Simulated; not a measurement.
**Ni2Ge: a fit and a missing row**

Ni2Ge, P6_3/mmc, a = 4.028 Å, c = 5.101 Å. The structure is a Materials Project entry; whether it is the stable form wasn't checked. The program: PBE, PAW, 420 eV, Γ-centred 12×12×8 mesh on 6 atoms, Gaussian smearing 0.10 eV; no spin polarisation. Shape and atoms are relaxed at each volume; pressure is positive in compression.

```tsv
V (Å³/atom)	P (GPa)
10.510	30.45
10.868	20.71
11.227	12.55
11.585	5.72
11.943	0.00
12.302	?
12.660	-8.78
13.138	-13.07
```

Problem. Take V0 = 11.943 Å³/atom, fit the third-order Birch–Murnaghan form to the other rows, and predict the missing pressure.

Solution. With the Eulerian strain f = ½[(V0/V)^(2/3) − 1] and y = P/[3f(1 + 2f)^(5/2)], the form is the line y = B0 + 1.5 B0 (B0′ − 4) f. Rows (f, y): 0.04447, 184.5; 0.03245, 181.8; 0.02104, 179.4; 0.01025, 176.8; -0.01906, 169.2; -0.03080, 165.8. Means f = 0.009725, y = 176.25; Σ(Δf)² = 0.004323, ΣΔfΔy = 1.075; the slope is their ratio. y = 173.8 + 248.7 f GPa, so B0 = 173.8 GPa and B0′ = 4 + 2 × (248.7)/(3 × 173.8) = 4.95. At V = 12.302, f = -0.00978, y = 171.37 and P = -4.79 GPa. The run gave -4.79 GPa, the same to the digits shown.

Wall time of the runs with 6 atoms in the input, where recorded: PBE fixed-volume relaxation (7 runs), 62 to 73 s each; PBE cell relaxation, 1.8 min. They ran on one thread of Intel Xeon Platinum 8375C (Ice Lake). Each time covers all that its run computed. The hosts were shared, so the times are rough. The program was a development build.
